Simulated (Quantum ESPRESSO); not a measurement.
Crystal: LuHg.

```
Hg Lu
1.0
     3.60700    0.00000    0.00000
     0.00000    3.60700    0.00000
     0.00000    0.00000    3.60700
Hg Lu
1 1
Direct
  0.00000 0.00000 0.00000
  0.50000 0.50000 0.50000
```

```yaml
Program: Quantum ESPRESSO 7.5
Task: single point
Functional: PBE
Potentials_or_basis: SSSP 1.3 efficiency PBE
Cutoff: 816 eV
Density_cutoff: 5987 eV
k_mesh: 7 × 7 × 7
Occupations: fermi-dirac, width 0.05 eV
Spin: no spin polarisation
```

On this cell: pressure 2.6 GPa; largest force zero by symmetry; band gap on the k mesh none (metal or under the smearing width).

The same run follows on a disturbed copy (atoms moved at random, drawn with an rms of 0.05 Å):

```
Hg Lu
1.0
     3.60700    0.00000    0.00000
     0.00000    3.60700    0.00000
     0.00000    0.00000    3.60700
Hg Lu
1 1
Cartesian
  -0.0430 0.0143 -0.0045
  1.7646 1.8089 1.8064
```

Q: What changes?

A: The energy (extrapolated to zero smearing) moves by +0.1 meV/atom; pressure 2.6 GPa; largest force 0.037 eV/Å; band gap on the k mesh none (metal or under the smearing width).

Forces on the atoms (eV/Å):
```
Hg   0.012 -0.026  0.022
Lu  -0.012  0.026 -0.022
```

Run times: of two timed runs behind this (PBE single point; inputs of 2 atoms), the shorter took 45 s of wall time and the longer 3.8 min, on one thread of Arm Neoverse V2. Launch command: `OMP_NUM_THREADS=1 pw.x -in pw.in > pw.out`. The hosts were shared, so the times are rough.
